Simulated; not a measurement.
# ³³S NMR of the central transition in ThS2

Cell: a COD entry (perhaps calculated rather than measured), atoms as given.

Space group Pnma (No. 62); a = 7.2670, b = 4.2730, c = 8.6150 Å.

```
site  Wyckoff  site symmetry       x       y       z
  Th       4c            .m.  0.2475  0.2500  0.1198
  S5       4c            .m.  0.8597  0.2500  0.0698
  S9       4c            .m.  0.9703  0.2500  0.6662
```

One atom of each set is listed.

Level of theory: DFT, PBE, plane waves and PAW, scalar-relativistic, 420 eV cutoff, Γ-centred 4×7×4 k-points, Fermi–Dirac smearing 0.02 eV.

³³S has I = 3/2 and Q = -69.40 mb (Pyykkö 2018); at 23.5 T its Larmor frequency is ν₀ = 76.9 MHz. Only the quadrupole interaction is simulated: positions count from each site's isotropic chemical shift, and J coupling is left out, as are shift anisotropy and dipolar coupling, which fast spinning averages.

(1) Give C_Q, η, the quadrupolar product P_Q = |C_Q|(1 + η²/3)^½, the second-order isotropic shift and the breadth of the pattern (fast magic-angle spinning) for each S site.

Answers

(1) 

```
site          first shell  C_Q (MHz)     η  P_Q (MHz)  δ_QIS (ppm)  breadth (kHz)
  S5  4 Th at 2.80–2.85 Å      -3.64  0.30       3.70        -57.8           10.2
  S9  5 Th at 2.95–3.24 Å       4.74  0.06       4.74        -95.0           15.9
```

δ_QIS = −(ν_Q²/30ν₀²)[I(I+1) − 3/4](1 + η²/3) × 10⁶ ppm with ν_Q = 3|C_Q|/[2I(2I−1)]; it falls as 1/B₀² in ppm, and the breadth as 1/B₀ in kHz.

Without spin–orbit coupling the gradients at and beside Th can be off by some per cent, at some sites by more.

Run time: the run behind this (12 atoms in its input) took 49 s (wall time) on one thread of Intel Xeon Platinum 8259CL (Skylake/Cascade Lake). Command: `dft run input.yaml --threads 1 --pin off --max-ram 3072MiB --backend cpu --events-out ev --progress --plain --runs-dir out`. The host was shared, so the time is rough. The program was a development build.
